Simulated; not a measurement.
Crystal: SnS.

```
CELL_PARAMETERS angstrom
2.07400 -5.74000 0.00000
2.07400 5.74000 0.00000
0.00000 0.00000 4.17700
ATOMIC_POSITIONS crystal
Sn 0.12000 0.88000 0.75000
Sn 0.88000 0.12000 0.25000
S 0.34900 0.65100 0.75000
S 0.65100 0.34900 0.25000
```

Measurements of this composition are mostly on another form, of space group No. 62.

Base run:

* Program: an electronic-structure code
* Functional: HF
* Potentials or basis: built-in PAW
* Cutoff: 420 eV (not typed: the program's choice for these potentials)
* k mesh: 4 × 4 × 4
* Occupations: fermi-dirac, width 0.05 eV
* Spin: no spin polarisation

Its results: band gap on the k mesh 5.68 eV, indirect (least direct gap 6.45 eV); pressure 2.7 GPa; largest force 1.178 eV/Å.

The run is repeated on the same cell with these changes: functional from HF to HSE06. What comes out?

Band gap on the k mesh 1.24 eV, indirect (least direct gap 1.79 eV); pressure -3.0 GPa; largest force 0.704 eV/Å.

Caveats: the k mesh misses the band edges, so the gap on the mesh is wider than the one along the path; spin-orbit coupling is left out, which moves the levels of the heavy elements; the cell was measured hot, at 905 K; the PAW data sets come from PBE, with cores solved anew for the run's functional, which leaves a small shift of forces and pressure; the thresholds are loose for stress; forces of over 1 eV/Å show positions far from the minimum, so gaps and moduli don't describe the material at rest (some runs).

Wall-clock times with 4 atoms in the input: HSE06 band structure, 18 min; HF band structure, 29 min. They ran on 2 threads of Intel Xeon at 2.5 GHz (Skylake/Cascade Lake). Launch command: `dft run input.yaml --threads 2 --pin off --max-ram 5632MiB --backend cpu --events-out ev --progress --plain --runs-dir out`. This isn't a like-for-like benchmark. The hosts were shared, and the program was a development build.
